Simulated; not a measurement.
The system is CsTiS2.

```
Cs Ti S
1.0
     1.86508    1.07680    7.96478
    -1.86508    1.07680    7.96478
     0.00000   -2.15360    7.96478
Cs Ti S
1 1 2
Direct
  0.83316 0.83316 0.83316
  0.00248 0.00248 0.00248
  0.39182 0.39182 0.39182
  0.61254 0.61254 0.61254
```

The cell comes from a database or a generator and needn't be the stable form of this composition.

Base run:

- Program: an electronic-structure code
- Functional: PBE
- Potentials or basis: built-in PAW
- Cutoff: 420 eV (not typed: the program's choice for these potentials)
- k mesh: 8 × 8 × 8
- Occupations: fermi-dirac, width 0.05 eV
- Spin: no spin polarisation
- Hubbard terms: Ti d U = 8 eV

Its results: band gap on the k mesh none (metal or under the smearing width); pressure 4.8 GPa; largest force 0.290 eV/Å.

Question: The run is repeated on the same cell with these changes: hubbard terms from Ti d U = 8 eV to Ti d U = 1 eV. What comes out?

Answer: Band gap on the k mesh none (metal or under the smearing width); pressure -0.6 GPa; largest force 0.087 eV/Å.

Caveats: U without spin polarisation on a metal has little footing.

Of two timed runs behind this (inputs of 4 atoms), the shorter took 18 s of wall time and the longer 21 s, on 2 threads of Intel Xeon Platinum 8488C (Sapphire Rapids). The hosts were shared with other jobs. The program was a development build.
